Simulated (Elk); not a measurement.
# Sb2Au (Fm-3m) in Elk: a series of runs, part 2 of 2

Elk 11.2.3 (patched build). Earlier steps stand in the parts before.

### Step 3. Bands dos, PBEsol

Input file elk.in:

```
tasks
  0
  21
  10
  33
  43
  53

xctype
  22

rgkmax
  8.0

gmaxvr
  14.0

lmaxapw
  9

lmaxo
  8

nrmtscf
  1.5

nempty
  8

epspot
  1e-06

epsengy
  1e-05

maxscl
  120

stype
  3

swidth
  0.001837466

wplot
  200 100 1
  -0.6 0.5

plot1d
  10 80
  0.0 0.0 0.0
  0.5 0.0 0.5
  0.5 0.25 0.75
  0.375 0.375 0.75
  0.0 0.0 0.0
  0.5 0.5 0.5
  0.625 0.25 0.625
  0.5 0.25 0.75
  0.5 0.5 0.5
  0.375 0.375 0.75

plot3d
  0 0 0
  1 0 0
  0 1 0
  0 0 1
  24 24 24

tshift
  .false.

sppath
  './'

avec
  0.00000000000 6.28900854275 6.28900854275
  6.28900854275 0.00000000000 6.28900854275
  6.28900854275 6.28900854275 0.00000000000

atoms
  2
  'Au.in'
  1
  0.0000000000 0.0000000000 0.0000000000   0.000 0.000 0.000
  'Sb.in'
  2
  0.7500000000 0.7500000000 0.7500000000   0.000 0.000 0.000
  0.2500000000 0.2500000000 0.2500000000   0.000 0.000 0.000

ngridk
  6 6 6
```

Input file Au.in:

```
 'Au'                                       : spsymb
 'gold'                                     : spname
  -79.0000                                  : spzn
   359048.0562                              : spmass
  0.225018E-06    2.6500    44.0868    700    : rminsp, rmt, rmaxsp, nrmt
  22                                        : nstsp
   1   0   1   2.00000  T                   : nsp, lsp, ksp, occsp, spcore
   2   0   1   2.00000  T
   2   1   1   2.00000  T
   2   1   2   4.00000  T
   3   0   1   2.00000  T
   3   1   1   2.00000  T
   3   1   2   4.00000  T
   3   2   2   4.00000  T
   3   2   3   6.00000  T
   4   0   1   2.00000  T
   4   1   1   2.00000  T
   4   1   2   4.00000  T
   4   2   2   4.00000  T
   4   2   3   6.00000  T
   4   3   3   6.00000  F
   4   3   4   8.00000  F
   5   0   1   2.00000  T
   5   1   1   2.00000  F
   5   1   2   4.00000  F
   5   2   2   4.00000  F
   5   2   3   6.00000  F
   6   0   1   1.00000  F
   1                                        : apword
    0.1500   0  F                           : apwe0, apwdm, apwve
   0                                        : nlx
   7                                        : nlorb
   0   2                                    : lorbl, lorbord
    0.1500   0  F                           : lorbe0, lorbdm, lorbve
    0.1500   1  F
   1   2                                    : lorbl, lorbord
    0.1500   0  F                           : lorbe0, lorbdm, lorbve
    0.1500   1  F
   2   2                                    : lorbl, lorbord
    0.1500   0  F                           : lorbe0, lorbdm, lorbve
    0.1500   1  F
   3   2                                    : lorbl, lorbord
    0.1500   0  F                           : lorbe0, lorbdm, lorbve
    0.1500   1  F
   3   2                                    : lorbl, lorbord
    0.1500   0  F                           : lorbe0, lorbdm, lorbve
   -2.9275   0  T
   1   2                                    : lorbl, lorbord
    0.1500   0  F                           : lorbe0, lorbdm, lorbve
   -2.0422   0  T
   2   2                                    : lorbl, lorbord
    0.1500   0  F                           : lorbe0, lorbdm, lorbve
   -0.2406   0  T
```

Input file Sb.in:

```
 'Sb'                                       : spsymb
 'antimony'                                 : spname
  -51.0000                                  : spzn
   221954.9021                              : spmass
  0.280056E-06    2.4600    44.3358    600    : rminsp, rmt, rmaxsp, nrmt
  17                                        : nstsp
   1   0   1   2.00000  T                   : nsp, lsp, ksp, occsp, spcore
   2   0   1   2.00000  T
   2   1   1   2.00000  T
   2   1   2   4.00000  T
   3   0   1   2.00000  T
   3   1   1   2.00000  T
   3   1   2   4.00000  T
   3   2   2   4.00000  T
   3   2   3   6.00000  T
   4   0   1   2.00000  T
   4   1   1   2.00000  T
   4   1   2   4.00000  T
   4   2   2   4.00000  F
   4   2   3   6.00000  F
   5   0   1   2.00000  F
   5   1   1   1.00000  F
   5   1   2   2.00000  F
   1                                        : apword
    0.1500   0  F                           : apwe0, apwdm, apwve
   0                                        : nlx
   5                                        : nlorb
   0   2                                    : lorbl, lorbord
    0.1500   0  F                           : lorbe0, lorbdm, lorbve
    0.1500   1  F
   1   2                                    : lorbl, lorbord
    0.1500   0  F                           : lorbe0, lorbdm, lorbve
    0.1500   1  F
   2   2                                    : lorbl, lorbord
    0.1500   0  F                           : lorbe0, lorbdm, lorbve
    0.1500   1  F
   2   2                                    : lorbl, lorbord
    0.1500   0  F                           : lorbe0, lorbdm, lorbve
   -1.2137   0  T
   0   2                                    : lorbl, lorbord
    0.1500   0  F                           : lorbe0, lorbdm, lorbve
   -0.4804   0  T
```

Potentials or basis: APW+lo.

Run with:

```bash
> OMP_NUM_THREADS=4 elk
```

INFO.OUT:

```text
┌─────────────────────────┐
│ Elk code version 11.2.3 │
└─────────────────────────┘

All units are atomic (Hartree, Bohr, etc.)

┌─────────────────────────────────────────────────┐
│ Ground-state run starting from atomic densities │
└─────────────────────────────────────────────────┘

Lattice vectors :
   0.000000000       6.289008543       6.289008543
   6.289008543       0.000000000       6.289008543
   6.289008543       6.289008543       0.000000000

Reciprocal lattice vectors :
 -0.4995370307      0.4995370307      0.4995370307
  0.4995370307     -0.4995370307      0.4995370307
  0.4995370307      0.4995370307     -0.4995370307

Unit cell volume      :    497.4810584
Brillouin zone volume :   0.4986123778

Muffin-tin inner radius fraction :   0.1000000000E-01

Nuclei treated as point charges

Species : 1 (Au)
 parameters loaded from : Au.in
 name : gold
 nuclear charge    :   -79.00000000
 electronic charge :    79.00000000
 atomic mass :    359048.0562
 muffin-tin radius :    2.650000000
 number of radial points in muffin-tin :   1049
 inner part over the whole radius :   0.9876309511E-02
 number on inner part of muffin-tin    :    759
 approximate nuclear radius :   0.1033733540E-03
 number of mesh points to nuclear radius :    411
 atomic positions (lattice), magnetic fields (Cartesian) :
  1 :   0.00000000  0.00000000  0.00000000    0.00000000  0.00000000  0.00000000

Species : 2 (Sb)
 parameters loaded from : Sb.in
 name : antimony
 nuclear charge    :   -51.00000000
 electronic charge :    51.00000000
 atomic mass :    221954.9021
 muffin-tin radius :    2.460000000
 number of radial points in muffin-tin :    897
 inner part over the whole radius :   0.9944007827E-02
 number on inner part of muffin-tin    :    645
[... 125 lines left out ...]
 electron kinetic            :      35544.576041339
 core electron kinetic       :      34374.991349243
 Coulomb                     :     -66854.961837136
 Coulomb potential           :     -54216.400485325
 nuclear-nuclear             :     -2824.6649209706
 electron-nuclear            :     -73900.529468342
 Madelung                    :     -39746.761594474
 xc potential                :     -904.99357133048
 exchange                    :     -683.79394060129
 correlation                 :     -11.688421997029
 electron entropic           :    -0.40171843293397E-03
 total energy                :     -32005.868560114
[... 9 lines left out ...]
Charges :
 core                        :    120.0000000
 valence                     :    61.00000000
 interstitial                :    6.132520151
 muffin-tins (core leakage)
  species : 1 (Au)
   atom 1                    :    77.54110227     (  0.2440290699E-03)
  species : 2 (Sb)
   atom 1                    :    48.66318879     (  0.1691952007E-02)
   atom 2                    :    48.66318879     (  0.1691952007E-02)
 total in muffin-tins        :    174.8674798
 total calculated charge     :    180.9965253
 total charge                :    181.0000000
 error                       :   0.3474679298E-02

RMS change in Kohn-Sham potential (target) :   0.2152367686     (  0.1000000000E-05)
Absolute change in total energy (target)   :   0.8658376670     (  0.1000000000E-04)

[... 14 loops left out; their totals and residuals stand in TOTENERGY.OUT and RMSDVS.OUT ...]

┌──────────────────┐
│ Loop number : 17 │
└──────────────────┘

Energies :
 Fermi                       :     0.30595648770435
 sum of occupied eigenvalues :     -19561.338478152
 electron kinetic            :      35555.990476613
 core electron kinetic       :      34376.386149531
 Coulomb                     :     -66864.248501655
 Coulomb potential           :     -54201.227144007
 nuclear-nuclear             :     -2824.6649209706
 electron-nuclear            :     -73934.536213411
 Madelung                    :     -39763.634929651
 xc potential                :     -916.10181075842
 exchange                    :     -684.35419817309
 correlation                 :     -11.695107422505
 electron entropic           :    -0.45933235931986E-03
 total energy                :     -32004.307789969
[... 9 lines left out ...]
Charges :
 core                        :    120.0000000
 valence                     :    61.00000000
 interstitial                :    5.836113469
 muffin-tins (core leakage)
  species : 1 (Au)
   atom 1                    :    77.98476642     (  0.2200777830E-03)
  species : 2 (Sb)
   atom 1                    :    48.58956006     (  0.1645322109E-02)
   atom 2                    :    48.58956006     (  0.1645322109E-02)
 total in muffin-tins        :    175.1638865
 total calculated charge     :    180.9966344
 total charge                :    181.0000000
 error                       :   0.3365577572E-02

RMS change in Kohn-Sham potential (target) :   0.9758076880E-08 (  0.1000000000E-05)
Absolute change in total energy (target)   :   0.5346577382E-05 (  0.1000000000E-04)

Convergence targets achieved

┌──────────────────┐
│ Loop number : 18 │
└──────────────────┘

Energies :
 Fermi                       :     0.30595648920767
 sum of occupied eigenvalues :     -19561.338477874
 electron kinetic            :      35555.990476701
 core electron kinetic       :      34376.386149552
 Coulomb                     :     -66864.248501627
 Coulomb potential           :     -54201.227143967
 nuclear-nuclear             :     -2824.6649209706
 electron-nuclear            :     -73934.536213418
 Madelung                    :     -39763.634929643
 xc potential                :     -916.10181060772
 exchange                    :     -684.35419817298
 correlation                 :     -11.695107422497
 electron entropic           :    -0.45933234691599E-03
 total energy                :     -32004.307789854
[... 9 lines left out ...]
Charges :
 core                        :    120.0000000
 valence                     :    61.00000000
 interstitial                :    5.836113460
 muffin-tins (core leakage)
  species : 1 (Au)
   atom 1                    :    77.98476643     (  0.2200777812E-03)
  species : 2 (Sb)
   atom 1                    :    48.58956006     (  0.1645322105E-02)
   atom 2                    :    48.58956006     (  0.1645322105E-02)
 total in muffin-tins        :    175.1638865
 total calculated charge     :    180.9966344
 total charge                :    181.0000000
 error                       :   0.3365577562E-02

┌──────────────────────────────┐
│ Self-consistent loop stopped │
└──────────────────────────────┘

Warning : core states of species 1 leak from the muffin-tin :   0.2200777812E-03

Warning : core states of species 2 leak from the muffin-tin :   0.1645322105E-02

Wrote STATE.OUT
```

What came out:

| Property | Result |
| --- | --- |
| Free energy | -870881.5808 eV |
| Band gap along the path | none (metal or under the smearing width) |
| Density of states at the Fermi level | 1.48 states/eV per cell |

Levels at the corners of the path, in eV from the Fermi level:
```tsv
point	band 28	band 29	band 30	band 31	band 32	band 33
Γ	-0.36	-0.36	-0.36	0.46	0.46	0.46
X	-4.74	-4.74	-3.75	0.28	3.62	3.62
W	-5.31	-4.14	-0.72	-0.72	2.00	3.18
K	-4.95	-3.96	-2.54	1.54	1.56	2.13
Γ	-0.36	-0.36	-0.36	0.46	0.46	0.46
L	-2.48	-2.48	-2.44	-1.61	0.13	0.13
U	-4.95	-3.96	-2.54	1.54	1.56	2.13
W	-5.31	-4.14	-0.72	-0.72	2.00	3.18
L	-2.48	-2.48	-2.44	-1.61	0.13	0.13
K	-4.95	-3.96	-2.54	1.54	1.56	2.13
```

States per cell in windows of 0.5 eV (zero at the Fermi level; states under -8 eV left out):
```csv
from (eV),total,Au1_d,Sb2_p,Sb3_p,Au1_p,Au1_s,Sb2_d
-8.0,0.02,0.00,0.00,0.00,0.00,0.00,0.00
-7.5,0.38,0.07,0.04,0.04,0.00,0.07,0.00
-7.0,1.24,0.61,0.09,0.09,0.01,0.07,0.00
-6.5,3.15,1.93,0.17,0.17,0.03,0.09,0.01
-6.0,2.67,2.01,0.06,0.06,0.01,0.07,0.01
-5.5,2.43,1.90,0.03,0.03,0.01,0.05,0.01
-5.0,1.19,0.72,0.05,0.05,0.03,0.04,0.00
-4.5,0.67,0.25,0.05,0.05,0.03,0.03,0.00
-4.0,0.71,0.19,0.08,0.08,0.05,0.03,0.00
-3.5,0.82,0.17,0.10,0.10,0.06,0.02,0.00
-3.0,0.63,0.12,0.09,0.09,0.05,0.01,0.00
-2.5,0.76,0.15,0.10,0.10,0.05,0.01,0.00
-2.0,1.18,0.23,0.15,0.15,0.06,0.01,0.01
-1.5,0.18,0.03,0.03,0.03,0.01,0.00,0.00
-1.0,0.31,0.03,0.05,0.05,0.01,0.01,0.00
-0.5,0.83,0.10,0.13,0.13,0.03,0.04,0.01
0.0,0.76,0.11,0.12,0.12,0.02,0.04,0.01
0.5,0.89,0.13,0.14,0.14,0.02,0.05,0.01
1.0,1.01,0.11,0.17,0.17,0.02,0.06,0.01
1.5,1.41,0.10,0.25,0.25,0.02,0.12,0.02
2.0,0.86,0.05,0.17,0.17,0.01,0.06,0.01
2.5,0.98,0.05,0.21,0.21,0.02,0.06,0.01
3.0,0.80,0.04,0.17,0.17,0.03,0.04,0.01
3.5,0.34,0.02,0.06,0.06,0.02,0.01,0.01
4.0,0.37,0.01,0.02,0.02,0.05,0.01,0.02
4.5,0.66,0.02,0.03,0.03,0.07,0.02,0.03
5.0,0.76,0.02,0.04,0.04,0.08,0.03,0.03
5.5,0.78,0.02,0.05,0.05,0.08,0.03,0.03
6.0,0.57,0.02,0.03,0.03,0.07,0.01,0.03
6.5,0.75,0.02,0.04,0.04,0.09,0.01,0.04
7.0,1.59,0.05,0.07,0.07,0.19,0.02,0.09
7.5,0.96,0.03,0.04,0.04,0.10,0.01,0.06
```

Caveat: spin-orbit coupling is left out, which moves the levels of the heavy elements; some core charge leaks from the spheres.
